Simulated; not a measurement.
# SrMg2Sb2: a jump into a vacancy on the Mg sites, part 3 of 4

The task, for SrMg2Sb2: estimate the barrier for vacancy migration on the Mg sites.

DFT PBE, scalar-relativistic, plane waves, PAW.

## (6) Half-way on the straight line, unrelaxed

Contents of input.yaml:

```yaml
crystal:
  lattice:
    - [-2.3733958886, 4.1108422656, -7.8786605266]
    - [-2.3733958886, 4.1108422656, 7.8786605266]
    - [9.4935835546, 0.0, 0.0]
  atoms:
    - { symbol: Sr, position: [0.0009990887, -0.0008925286, 0.0042761191] }
    - { symbol: Sr, position: [0.5020488578, 0.5038645168, 0.0017438155] }
    - { symbol: Sr, position: [-0.0009990608, 0.0008925496, 0.4957238953] }
    - { symbol: Sr, position: [0.4979511323, 0.4961354554, 0.4982561812] }
    - { symbol: Mg, position: [0.5317046727, 0.1605753387, 0.1770556288] }
    - { symbol: Mg, position: [0.0096151047, 0.636186309, 0.6548354344] }
    - { symbol: Mg, position: [0.5212869547, 0.1523943767, 0.6646473108] }
    - { symbol: Mg, position: [0.9999999877, 0.4999999889, 0.2499999948] }
    - { symbol: Mg, position: [0.4682953253, 0.8394246642, 0.3229443539] }
    - { symbol: Mg, position: [0.9903848949, 0.3638136939, 0.8451645705] }
    - { symbol: Mg, position: [0.4787130665, 0.8476056153, 0.8353527001] }
    - { symbol: Sb, position: [0.2090049779, 0.4521125312, 0.1669296645] }
    - { symbol: Sb, position: [0.7071365286, 0.9675549767, 0.1688793499] }
    - { symbol: Sb, position: [0.2017123597, 0.4591279636, 0.663408152] }
    - { symbol: Sb, position: [0.7048425161, 0.9644870808, 0.6667617683] }
    - { symbol: Sb, position: [0.7909950108, 0.5478874802, 0.3330703305] }
    - { symbol: Sb, position: [0.2928634662, 0.0324450207, 0.3311206475] }
    - { symbol: Sb, position: [0.7982876292, 0.5408720463, 0.8365918535] }
    - { symbol: Sb, position: [0.2951574867, 0.0355129206, 0.8332382293] }
total_charge: -2
basis:
  ecutwfc: 420
kpoints:
  mp_grid: { grid: [4, 4, 4] }
hamiltonian:
  xc: pbe
scf:
  occupations: { method: gaussian, width: 0.05 }
output:
  forces: true
  stress: true
  eigenvalues: true
  write_density: true
  write_potential: true
  elf: true
  volumetric_format: npy
```

Run with:

```
> dft run input.yaml --threads 4 --pin off --max-ram 9216MiB --backend cpu --events-out ev --progress --plain --runs-dir out
```

The log of the run:

```text
Warning: RAYON_NUM_THREADS=4 ignored (pool sized by the plan → 4); use --threads N
Engine: dft, x86_64-unknown-linux-gnu
Pseudopotentials: kind: paw
Pseudopotential: Sr, paw, valence charge 10, recommended cutoff 420 eV (normal), Sr.paw
Pseudopotential: Mg, paw, valence charge 10, recommended cutoff 420 eV (normal), Mg.paw
Pseudopotential: Sb, paw, valence charge 15, recommended cutoff 420 eV (normal), Sb.paw
Functional definition: PBE
  parameter kappa = 0.804
  parameter beta = 0.06672455060314922
  exchange = pbe_x(kappa = kappa, mu = beta*pi^2/3)
  correlation = pbe_c(beta = beta)
Crystal: 19 atoms, lattice volume = 614.955 Å³
Basis set: ecut = 420 eV, 11995 PW (Γ), exchange–correlation on 128×128×128 points (8 copies of the dense FFT grid, shifted against one another)
Bands: 140, of which v1, the nominal top of the filled ones, is band 116 counted from 1 (115 counted from 0)
Symmetry: 2 space group operations
Space group: P-1 (ITA 2), of the structure as read, at distance tolerance 8.5e-5 Å
k-points: 36 of 64
Non-local potential: Sr, projectors of the file, l = 0: 3, l = 1: 2, l = 2: 2
Non-local potential: Mg, projectors of the file, l = 0: 3, l = 1: 2, l = 2: 1
Non-local potential: Sb, projectors of the file, l = 0: 2, l = 1: 2, l = 2: 2, l = 3: 2
PAW form: soft (Blöchl's): semilocal exchange-correlation on the pseudo side does not see the compensation charge
PAW one-centre angular grid: Sr, 110 points (default); XC on 64 Gauss nodes
PAW one-centre angular grid: Mg, 110 points (default); XC on 64 Gauss nodes
PAW one-centre angular grid: Sb, 590 points (default); XC on 64 Gauss nodes
Initial density: superposition of atomic densities (neutral atoms scaled as one to the charged cell's electrons: chi_scale 0, normalization atom), corrected by the library's trained network
Initial wavefunctions: pseudopotential atomic-orbital guess
Functional: x = pbe(κ = 0.804, μ = 0.2195149727645171), c = pbe(β = 0.06672455060314922)
SCF iter   1: F=—  HF=-79519.748737 eV  |F-HF|=—  |Δ(HF+E_count)|=         —  Δρ=1.94e-2  dr2=2.49e0  ethr=1.77e-3  ⟨swp⟩=9.6  Hψ=26111  notcnv=0  defer=75
preconditioner: auto → Resta (q_TF=auto, 2.319 Å⁻¹)  ε∞=4.4  [insulator: Δε(μ)=0.663 eV  Ē_g=6.501 eV  σ=0.050 eV  W_gap=1.00  n_scr=124 (ndim 8)  ℏωp=12.0 eV  f_vac=0.025  D(μ)=0.00/eV (n_scr^D=0)  ε∞_Penn≈4.4]
SCF iter   2: F=—  HF=-79518.801930 eV  |F-HF|=—  |Δ(HF+E_count)|=   9.47e-1  Δρ=7.74e-3  dr2=4.90e-1  ethr=1.07e-3  ⟨swp⟩=2.8  Hψ=9914  notcnv=0  defer=626
SCF iter   3: F=—  HF=-79518.590033 eV  |F-HF|=—  |Δ(HF+E_count)|=   2.12e-1  Δρ=1.68e-3  dr2=3.35e-2  ethr=2.11e-4  ⟨swp⟩=3.2  Hψ=8196  notcnv=0  defer=626
SCF iter   4: F=—  HF=-79518.578410 eV  |F-HF|=—  |Δ(HF+E_count)|=   1.16e-2  Δρ=4.06e-4  dr2=1.75e-3  ethr=1.44e-5  ⟨swp⟩=2.1  Hψ=8808  notcnv=0  defer=626
SCF iter   5: F=—  HF=-79518.578537 eV  |F-HF|=—  |Δ(HF+E_count)|=   1.27e-4  Δρ=1.49e-4  dr2=3.38e-4  ethr=7.53e-7  ⟨swp⟩=2.0  Hψ=8338  notcnv=0  defer=626
SCF iter   6: F=—  HF=-79518.578627 eV  |F-HF|=—  |Δ(HF+E_count)|=   9.01e-5  Δρ=5.09e-5  dr2=2.77e-5  ethr=1.46e-7  ⟨swp⟩=2.2  Hψ=7562  notcnv=0  defer=626
SCF iter   7: F=—  HF=-79518.578820 eV  |F-HF|=—  |Δ(HF+E_count)|=   1.93e-4  Δρ=2.20e-5  dr2=3.56e-6  ethr=1.20e-8  ⟨swp⟩=2.0  Hψ=8064  notcnv=0  defer=626
SCF iter   8: F=—  HF=-79518.578823 eV  |F-HF|=—  |Δ(HF+E_count)|=   3.01e-6  Δρ=5.62e-6  dr2=3.31e-7  ethr=1.53e-9  ⟨swp⟩=2.0  Hψ=7549  notcnv=0  defer=626
SCF iter   9: F=-79518.578823 eV  HF=-79518.578823 eV  |F-HF|=2.12e-8  |Δ(HF+E_count)|=   5.47e-7  Δρ=1.73e-6  dr2=2.97e-8  ethr=4.31e-11  ⟨swp⟩=19.0  Hψ=46505  notcnv=0
SCF 1 converged in 9 iterations: F = -79518.578823 eV  dr2 = 2.97e-8
SCF converged after 9 iterations
Free energy (F): -79518.578823 eV
Harris-Foulkes:  -79518.578823 eV  (|F-HF|=2.12e-8)
Internal energy: -79518.578823 eV  (E = F + TS)
E sigma→0 (E₀):  -79518.578823 eV
Fermi energy:    6.943776 eV
--- Per-component energies (eV) ---
  E_band       = -4529.932450
  E_kinetic    = 3188.079631
  E_local      = -29798.535359  (includes V_loc(G=0)·N_el)
  E_nonlocal   = 4386.108807
  E_hartree    = 11868.537193
  E_xc         = -2018.893534
  E_vxc        = -1700.624252  (∫ρ·V_xc dr)
  E_paw        = -49443.473716  (= ΣΔE_a)
  E_vpaw       = -4342.031579  (= ΣTr[D̂ρ^β])
  E_aug_tail   = -0.000038  (compensation charges beyond the density's cutoff)
  E_ewald      = -17700.401806
  E_smearing   = -0.000000  (= −TS)
  E_closure    = -0.000000  (closes the sum)
  E_deformation_potential = -24.177377  (in the stress; not in F)
  Σ components = -79518.578823   (vs F -79518.578823, Δ=0.00e0)
--- Forces (eV/Å), atoms counted from 1 ---
  atom   1  Sr     0.12442520    -0.15720583    -0.11897328
  atom   2  Sr    -0.25872492     0.06099432     0.08448801
  atom   3  Sr    -0.12442520     0.15720583     0.11897328
  atom   4  Sr     0.25872492    -0.06099432    -0.08448801
  atom   5  Mg     0.14378759    -0.20637036    -0.17746595
  atom   6  Mg     0.23572570    -0.02582385    -0.15135994
  atom   7  Mg    -0.12344556     0.06046459     0.09414130
  atom   8  Mg     0.00000000     0.00000000     0.00000000
  atom   9  Mg    -0.14378759     0.20637036     0.17746595
  atom  10  Mg    -0.23572570     0.02582385     0.15135994
  atom  11  Mg     0.12344556    -0.06046459    -0.09414130
  atom  12  Sb    -1.06254954     0.62592148    -2.02400658
  atom  13  Sb    -0.01824618     0.02179536     0.06928124
  atom  14  Sb    -0.04051793     0.01490610     0.05782593
  atom  15  Sb     0.01528334    -0.02564482    -0.07135744
  atom  16  Sb     1.06254954    -0.62592148     2.02400658
  atom  17  Sb     0.01824618    -0.02179536    -0.06928124
  atom  18  Sb     0.04051793    -0.01490610    -0.05782593
  atom  19  Sb    -0.01528334     0.02564482     0.07135744
  max |Σ_I F_I| component: 1.25e-16 eV/Å
--- Stress (GPa, compression-positive) ---
       -0.968233      -0.117611       1.132743
       -0.117611      -1.153863      -0.648929
        1.132743      -0.648929      -0.007697
  P = ⅓ Tr σ = -0.7099 GPa (-7.099 kbar)
--- Band table (eV; the first three rows and the last of 36) ---
  k-point 0: bands = ["-69.9186", "-69.6659", "-69.6657", "-69.6631", "-69.6629", "-69.5896", "-69.5895", "-36.6969", "-36.6832", "-36.6483", "-36.4248", "-36.4238", "-36.4222", "-36.4211", "-36.4192", "-36.4174", "-36.4166", "-36.4144", "-36.4112", "-36.4111", "-36.4083", "-36.4082", "-36.3495", "-36.3492", "-36.3387", "-36.3384", "-36.3381", "-36.3359", "-29.1459", "-29.1447", "-29.0654", "-29.0642", "-21.5844", "-21.5779", "-21.5390", "-21.5383", "-21.5230", "-21.5224", "-21.5197", "-21.5197", "-21.5131", "-21.5129", "-21.5107", "-21.5105", "-21.5104", "-21.5103", "-21.5080", "-21.5080", "-21.5030", "-21.5026", "-21.4872", "-21.4868", "-21.2018", "-21.2017", "-21.1979", "-21.1977", "-21.1939", "-21.1936", "-21.1898", "-21.1895", "-21.1725", "-21.1724", "-21.1665", "-21.1663", "-21.1640", "-21.1639", "-21.1574", "-21.1573", "-21.1568", "-21.1565", "-21.1511", "-21.1511", "-11.2038", "-11.1962", "-11.1870", "-11.1827", "-11.1731", "-11.1497", "-11.1246", "-11.1011", "-11.0896", "-11.0888", "-11.0864", "-11.0781", "-2.9899", "-2.3913", "-2.3602", "-2.0975", "-1.8800", "-1.8058", "-1.7994", "-1.6497", "2.5596", "2.5688", "2.6796", "2.6914", "2.8749", "3.3854", "3.4536", "4.3945", "4.6043", "4.7283", "4.7310", "4.8403", "4.9344", "5.0951", "5.2757", "5.4279", "5.4840", "5.6248", "5.6395", "5.7616", "6.0977", "6.3019", "6.5032", "6.5795", "7.3090", "7.7347", "7.7410", "7.8181", "7.9175", "8.3272", "8.3462", "8.6863", "8.7626", "8.8863", "8.9843", "9.0703", "9.1647", "9.2456", "9.3528", "9.4789", "9.7440", "9.8082", "9.9875", "10.1111", "10.3778", "10.5805", "10.5981", "10.7681"]
  k-point 1: bands = ["-69.9186", "-69.6659", "-69.6657", "-69.6631", "-69.6629", "-69.5896", "-69.5895", "-36.6969", "-36.6832", "-36.6483", "-36.4248", "-36.4238", "-36.4222", "-36.4211", "-36.4192", "-36.4174", "-36.4166", "-36.4144", "-36.4112", "-36.4111", "-36.4083", "-36.4082", "-36.3495", "-36.3492", "-36.3387", "-36.3384", "-36.3381", "-36.3359", "-29.1457", "-29.1449", "-29.0652", "-29.0644", "-21.5844", "-21.5779", "-21.5390", "-21.5383", "-21.5230", "-21.5223", "-21.5197", "-21.5197", "-21.5131", "-21.5129", "-21.5107", "-21.5105", "-21.5104", "-21.5103", "-21.5080", "-21.5080", "-21.5030", "-21.5026", "-21.4872", "-21.4868", "-21.2018", "-21.2017", "-21.1979", "-21.1977", "-21.1939", "-21.1936", "-21.1898", "-21.1895", "-21.1725", "-21.1724", "-21.1665", "-21.1663", "-21.1640", "-21.1639", "-21.1574", "-21.1572", "-21.1568", "-21.1565", "-21.1511", "-21.1511", "-11.1962", "-11.1922", "-11.1834", "-11.1810", "-11.1746", "-11.1566", "-11.1211", "-11.1015", "-11.0914", "-11.0903", "-11.0882", "-11.0851", "-2.9081", "-2.4527", "-2.3599", "-2.1514", "-1.8908", "-1.8346", "-1.7703", "-1.6629", "2.6940", "2.7822", "2.8148", "2.8477", "2.9869", "3.4137", "3.5374", "4.1294", "4.5120", "4.5967", "4.6511", "4.7798", "4.8843", "5.0880", "5.1386", "5.3079", "5.3591", "5.4538", "5.5420", "5.6218", "5.7576", "5.8565", "6.1469", "6.3269", "7.4920", "8.0374", "8.0610", "8.2943", "8.3150", "8.5809", "8.6603", "8.9409", "8.9964", "9.0714", "9.1813", "9.3067", "9.4019", "9.4875", "9.5782", "9.6127", "9.8541", "9.9875", "10.1264", "10.2137", "10.2771", "10.3624", "10.5876", "10.7874"]
  k-point 2: bands = ["-69.9186", "-69.6659", "-69.6657", "-69.6631", "-69.6629", "-69.5896", "-69.5895", "-36.6969", "-36.6832", "-36.6483", "-36.4248", "-36.4238", "-36.4222", "-36.4211", "-36.4192", "-36.4174", "-36.4166", "-36.4144", "-36.4112", "-36.4111", "-36.4083", "-36.4082", "-36.3495", "-36.3492", "-36.3387", "-36.3384", "-36.3381", "-36.3359", "-29.1454", "-29.1452", "-29.0648", "-29.0648", "-21.5844", "-21.5779", "-21.5390", "-21.5383", "-21.5230", "-21.5223", "-21.5197", "-21.5197", "-21.5131", "-21.5129", "-21.5107", "-21.5105", "-21.5104", "-21.5103", "-21.5080", "-21.5080", "-21.5030", "-21.5026", "-21.4872", "-21.4868", "-21.2018", "-21.2017", "-21.1979", "-21.1977", "-21.1939", "-21.1936", "-21.1899", "-21.1895", "-21.1725", "-21.1724", "-21.1665", "-21.1663", "-21.1640", "-21.1639", "-21.1574", "-21.1572", "-21.1568", "-21.1566", "-21.1511", "-21.1511", "-11.1865", "-11.1863", "-11.1781", "-11.1773", "-11.1762", "-11.1707", "-11.1111", "-11.1088", "-11.0929", "-11.0925", "-11.0910", "-11.0908", "-2.7391", "-2.6307", "-2.3437", "-2.1874", "-1.8944", "-1.8637", "-1.7229", "-1.7039", "2.9423", "2.9490", "3.0012", "3.1052", "3.1883", "3.2006", "3.7988", "4.0860", "4.1839", "4.2073", "4.6121", "4.6361", "4.7958", "4.8965", "5.0541", "5.1316", "5.2029", "5.3408", "5.4009", "5.5921", "5.6969", "5.8169", "5.8923", "6.0155", "7.9001", "8.0046", "8.3627", "8.3838", "8.4752", "8.5803", "8.7968", "8.8865", "9.5711", "9.6168", "9.7243", "9.7299", "9.7678", "9.8091", "9.8908", "9.9392", "9.9502", "10.0635", "10.2942", "10.3381", "10.4786", "10.5434", "10.6025", "10.6093"]
  k-point 35: bands = ["-69.9186", "-69.6659", "-69.6657", "-69.6631", "-69.6629", "-69.5896", "-69.5895", "-36.6969", "-36.6832", "-36.6483", "-36.4248", "-36.4238", "-36.4222", "-36.4211", "-36.4192", "-36.4174", "-36.4166", "-36.4144", "-36.4112", "-36.4111", "-36.4083", "-36.4082", "-36.3495", "-36.3492", "-36.3387", "-36.3384", "-36.3381", "-36.3359", "-29.1454", "-29.1452", "-29.0648", "-29.0648", "-21.5842", "-21.5781", "-21.5387", "-21.5386", "-21.5229", "-21.5224", "-21.5197", "-21.5197", "-21.5132", "-21.5129", "-21.5107", "-21.5105", "-21.5104", "-21.5103", "-21.5082", "-21.5078", "-21.5029", "-21.5027", "-21.4872", "-21.4869", "-21.2018", "-21.2017", "-21.1978", "-21.1978", "-21.1937", "-21.1937", "-21.1897", "-21.1897", "-21.1724", "-21.1724", "-21.1664", "-21.1664", "-21.1640", "-21.1639", "-21.1573", "-21.1573", "-21.1568", "-21.1566", "-21.1512", "-21.1510", "-11.1866", "-11.1863", "-11.1782", "-11.1774", "-11.1762", "-11.1707", "-11.1111", "-11.1088", "-11.0929", "-11.0925", "-11.0910", "-11.0908", "-2.6115", "-2.4805", "-2.4633", "-2.2588", "-1.9685", "-1.8907", "-1.7576", "-1.7509", "3.1418", "3.1529", "3.2316", "3.3235", "3.4122", "3.4494", "3.6046", "3.8311", "4.0221", "4.0401", "4.4491", "4.4662", "4.7120", "4.8634", "5.0541", "5.1644", "5.1954", "5.2079", "5.3132", "5.4747", "5.4873", "5.6121", "5.8321", "5.9725", "8.0577", "8.1177", "8.6594", "8.8188", "8.8822", "9.0310", "9.1700", "9.1700", "9.2831", "9.3003", "9.3635", "9.3636", "9.4881", "9.5984", "9.8448", "9.8970", "10.0269", "10.0802", "10.1128", "10.1826", "10.2119", "10.3558", "10.3696", "10.4356"]
```

Run time: 42 s. Hardware: 4 threads of an x86-64 CPU, shared host; peak memory 3.2 GiB.

Density in a lattice plane of the grid's cell (edges 9.20 and 9.49 Å, at 0.000 of the third edge), which holds Sr and Mg.

Values in e/Å³, 12 rows by 12 columns:
```
 1.19  0.15  0.05  0.08  0.29  0.73  0.10  0.13  0.16  0.10  0.08  0.66
 0.05  0.04  0.05  0.09 13.74  4.91  0.11  0.13  0.13  0.08  0.05  0.05
 0.04  0.04  0.05  0.08  0.15  0.11  0.09  0.11  0.15  0.08  0.05  0.04
 0.05  0.05  0.05  0.08  0.13  0.13  0.11  4.91 13.74  0.09  0.05  0.04
 1.19  0.66  0.08  0.10  0.16  0.13  0.10  0.73  0.29  0.08  0.05  0.15
 1.09  1.63  0.08  0.08  0.09  0.07  0.06  0.10  0.13  0.09  0.08  1.40
 1.59  0.22  0.04  0.04  0.03  0.03  0.07  0.14  0.17  0.10  0.08  0.76
 0.06  0.04  0.04  0.03  0.02  0.05  0.26  0.20  0.13  0.06  0.04  0.06
 0.04  0.04  0.04  0.03  0.06  0.48 31.42  0.48  0.06  0.03  0.04  0.04
 0.06  0.06  0.04  0.06  0.13  0.20  0.26  0.05  0.02  0.03  0.04  0.04
 1.59  0.76  0.08  0.10  0.17  0.14  0.07  0.03  0.03  0.04  0.04  0.22
 1.09  1.40  0.08  0.09  0.13  0.10  0.06  0.07  0.09  0.08  0.08  1.63
```
Columns run along the first of these edges and rows up along the second, over one cell in 12 and 12 even steps from the bottom left corner. Atoms in the plane (fractional): Sr at (1.00, 0.00), Sr at (0.00, 0.50), Mg at (0.64, 0.65), Mg at (0.50, 0.25), Mg at (0.36, 0.85).

ELF in the same plane.

Ten even steps from '0' (0.00) to '9' (0.85):
```
897102442000367777630599
841012203440277777630168
000122024241367776520000
012333014420456655321100
112232100013331000123221
000112355665402441033321
000002567776314242022100
886103677777204430221014
899503677776300024420179
059502567653235776520496
798101333321257777630498
961000111011368877520279
100111000000003786410001
012221001103441364211100
112221013114241131012221
000111246314430110012221
110001468730000000011100
997202577886311011100016
789403677775212333310189
069402567753235676520595
```
Columns run along the first of these edges and rows up along the second, over one cell in 24 and 20 even steps from the bottom left corner. Atoms in the plane (fractional): Sr at (1.00, 0.00), Sr at (0.00, 0.50), Mg at (0.64, 0.65), Mg at (0.50, 0.25), Mg at (0.36, 0.85).

Both are smooth fields of the valence electrons: close to the nuclei they are not physical.

The highest ELF values outside the cores: 0.77 between the atoms, 1.4 Å from Mg; 0.77 on the Mg–Sb line, 1.4 Å from Mg.

(Continued in part 4 of 4.)
